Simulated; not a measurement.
# Notes on AgBiSCl2

```
CELL_PARAMETERS angstrom
4.01822 0.00000 0.00000
2.00911 -6.93753 0.00000
0.00000 0.00000 -8.92893
ATOMIC_POSITIONS crystal
Cl 0.34378 0.31244 0.43785
Cl 0.65622 0.68756 0.93785
Cl 0.65622 0.68756 0.56215
Cl 0.34378 0.31244 0.06215
Bi 0.29152 0.41696 0.75000
Bi 0.70848 0.58304 0.25000
Ag 0.00000 0.00000 0.50000
Ag 0.00000 0.00000 0.00000
S 0.91903 0.16194 0.75000
S 0.08097 0.83806 0.25000
```

Level: PBE, no spin polarisation; 420 eV; 7×7×3 Γ-centred mesh; fermi-dirac occupations (width 0.0419 eV); the program, fixed geometry.

**Question.** Describe some of the short contacts.

**Answer.** Ag–S at 2.50 Å: least valence density 0.43 e/Å³ and ELF 0.28 there. Bi–S at 2.68 Å: least valence density 0.41 e/Å³ and ELF 0.47 there. Cl–Bi at 2.88 Å: least valence density 0.25 e/Å³ and ELF 0.26 there. Both are smooth PAW fields, read partly inside the augmentation spheres.

**Question.** Which element gives electrons and which takes them?

**Answer.** Bader charges in e: Ag +0.50, Bi +1.46, S -0.71, Cl -0.62. In the mean Bi gives up most and S takes most.

**Question.** What is the formation energy?

**Answer.** -0.63 eV an atom against the elements' usual phases (free molecules for gases, crystals otherwise, with no correction for O₂ or N₂), so it is bound against them; other compounds may still compete. Relaxing would lower it.

**Question.** What is the character of the valence top and the conduction bottom?

**Answer.** Within 0.7 eV of the edges, the states project mainly on Ag d (35 %), S p (29 %) and Cl p (24 %) below the gap and on Bi p (65 %) and S p (12 %) above it.

**Question.** What does the stress say?

**Answer.** The pressure is -0.2 GPa (compression positive), so with the atoms held at these fractions the cell is close to zero pressure. The principal stresses -1.6, 0.4, 0.7 GPa differ, so its shape would change too.

**Question.** Metal or insulator? Give the gap.

**Answer.** The gap is 1.01 eV, direct at the points sampled.

**Question.** Which atom feels the largest force, and which way?

**Answer.** The largest is on S9 (and as large on other atoms): 0.17 eV/Å, components (0.00, 0.17, 0.00). It makes 63° with the line to a nearest neighbour, Ag7 at 2.50 Å.

Origin: a database entry at a rescaled volume. Caveats: no spin-orbit coupling, which can shift this gap by tenths of an eV.

Time and hardware: the run behind this (10 atoms in its input) took 64 s (wall time) on one thread (processor not recorded). The program was a development build.
